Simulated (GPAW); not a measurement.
# Mo2C in GPAW: convergence with smearing width (eV)

Crystal: Mo2C.

```xyz
3
Lattice="3.0560 0.0000 0.0000 -1.5280 2.6466 0.0000 0.0000 0.0000 4.6390" Properties=species:S:1:pos:R:3 pbc="T T T"
Mo    1.5280    0.8822    3.4803
Mo    0.0000    1.7644    1.1587
C     0.0000    0.0000    2.3195
```

The cell comes from a database or a generator and needn't be the stable form of this composition.

```yaml
Program: GPAW 26.7.0
Task: convergence study
Functional: r2SCAN
Potentials_or_basis: GPAW PAW data sets (gpaw-data 1.2.1)
Cutoff: 800 eV
Basis: pw
k_mesh: 6 × 6 × 4
Occupations: gaussian, width 0.5 eV
Spin: no spin polarisation
```

These are the settings of the first run; the series varies smearing width (eV), with any setting tied to it.

Hardware: 1 thread of Arm Neoverse V1, on a shared host.

```
smearing width (eV)  energy less the tightest run, at zero smearing (meV/atom)  pressure (GPa)  largest force (eV/Å)  SCF cycles  CPU time (s)  peak memory (GiB)
                0.5                                                       3.61            0.08                 0.051          11            60               0.29
                0.3                                                      -1.14           -0.38                 0.075          11            61               0.29
                0.2                                                      -1.27           -0.46                 0.096          11            61               0.29
               0.15                                                      -0.85           -0.48                 0.107          11            61               0.29
                0.1                                                      -0.37           -0.50                 0.115          11            60               0.29
               0.05                                                      -0.10           -0.53                 0.126          11            61               0.29
              0.025                                                      -0.05           -0.55                 0.126          11            61               0.29
               0.01                                                       0.00           -0.55                 0.115          11            61               0.29
```

Against the tightest run, the energy stays within 1 meV/atom from 0.15 on; the pressure stays within 0.1 GPa from 0.2 on. Not settled before the last step: the largest force (to 0.005 eV/Å). Narrower smearing needs a denser k mesh, so at a fixed mesh the narrowest width isn't the most accurate. The tightest run that finished is the yardstick and may itself not be fully converged.

Caveat, for the tightest run too: the k mesh is coarse (spacing up to 0.40 Å⁻¹), so the values aren't converged; the PAW data sets were made with another functional, which shifts forces and pressure a little.
